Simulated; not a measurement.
**TiCd: a hydrostatic pressure series**

One table from this session's results is given with a row withheld; the runs are named, their logs left out.

Method: DFT r2SCAN, scalar-relativistic, plane waves, PAW.

1 further run of the same task is left out (set aside as unsound or not needed).

## The starting structure

Symmetry: P4/nmm, No. 129, tetragonal system. Conventional cell: a = 2.883 Å, b = 2.883 Å, c = 9.019 Å, α = 90.00°, β = 90.00°, γ = 90.00°. Ti (site symmetry 4mm) has 8 Ti at 2.83 to 2.88 Å and 4 Cd at 3.09 Å in its first shell of neighbours. Cd (site symmetry 4mm) has 8 Cd at 2.88 to 3.15 Å and 4 Ti at 3.09 Å in its first shell of neighbours.

Coordinates:

```
Ti Cd
1.0
     2.88336    0.00000    0.00000
     0.00000    2.88336    0.00000
     0.00000    0.00000    9.01903
Ti Cd
2 2
Cartesian
  0.0000 1.4417 5.4913
  1.4417 0.0000 3.5277
  0.0000 1.4417 1.2034
  1.4417 0.0000 7.8157
```

It is the result of an earlier relaxation at this level (volume 18.75 Å³/atom; gap on the mesh: none (metal)).

Set-up of the first run:

Contents of input.yaml:

```yaml
crystal:
  lattice:
    - [2.8927622703, 0.0, 0.0]
    - [0.0, 2.8927622703, 0.0]
    - [0.0, 0.0, 9.0484264624]
  atoms:
    - { symbol: Ti, position: [0.0, 0.5, 0.6088624722] }
    - { symbol: Ti, position: [0.5, 0.0, 0.3911375278] }
    - { symbol: Cd, position: [0.0, 0.5, 0.1334238371] }
    - { symbol: Cd, position: [0.5, 0.0, 0.8665761629] }
basis:
  ecutwfc: 500
kpoints:
  mp_grid: { grid: [14, 14, 6] }
hamiltonian:
  xc: r2scan
scf:
  occupations: { method: gaussian, width: 0.1 }
output:
  forces: true
  stress: true
  eigenvalues: true
relax:
  adjacent_minimum: "off"
  f_tol: 0.008
  max_steps: 50
  cell: { stress_tol: 0.08, p_target: -1.0 }
```

Command:

```
dft run input.yaml --threads 1 --pin off --max-ram 2560MiB --backend cpu --events-out ev --progress --plain --runs-dir out
```

Among the steps run: Relaxing at -1 GPa; Relaxing at 1 GPa; 4 GPa; Relaxing at 12 GPa; 25 GPa; Target pressure 50 GPa.

One of the session's tables, all rows but one given; the rest of the session is left out.

It belongs to the step «Volume, cell and gap against pressure». Lengths are those of the vectors of the cell that was run:

| P (GPa) | V (Å³/atom) | a (Å) | b (Å) | c (Å) | ΔH (eV/atom) |
| --- | --- | --- | --- | --- | --- |
| -1 | 18.96 | 2.893 | 2.893 | 9.058 | -0.118 |
| 0 | 18.75 | 2.883 | 2.883 | 9.019 | 0.000 |
| 1 | 18.54 | 2.874 | 2.874 | 8.981 | 0.116 |
| 4 | 18.00 | 2.849 | 2.849 | 8.875 | 0.458 |
| 12 | 16.91 | 2.792 | 2.792 | 8.677 | 1.328 |
| 25 | ? | ? | ? | ? | ? |
| 50 | 14.14 | 2.632 | 2.632 | 8.161 | 4.960 |

Q: Estimate the row for P (GPa) = 25 from the others.

Worked estimate for «V (Å³/atom)». A straight line through the neighbours (12, 16.91) and (50, 14.14) gives 16.91 + (14.14 − 16.91) × (25 − 12) / (50 − 12) = 15.96; a parabola fitted to 3 rows on both sides gives 15.51.

The run gave: V (Å³/atom): 15.67; a (Å): 2.726; b (Å): 2.726; c (Å): 8.435; ΔH (eV/atom): 2.644. In «V (Å³/atom)» the line misses by +0.29 and the parabola by -0.16.

ΔH is E + PV over the energy at zero pressure; a, b and c are the vectors of the computed cell. 

Timing: 7 timed runs behind this (inputs of 4 atoms) took 3.4 to 6.1 min of wall time each (median 3.6 min), on one thread of Arm Neoverse V1 or Arm Neoverse V2. Of these: r2SCAN cell relaxation, 6.1 min. The hosts were shared with other jobs. The program was a development build.
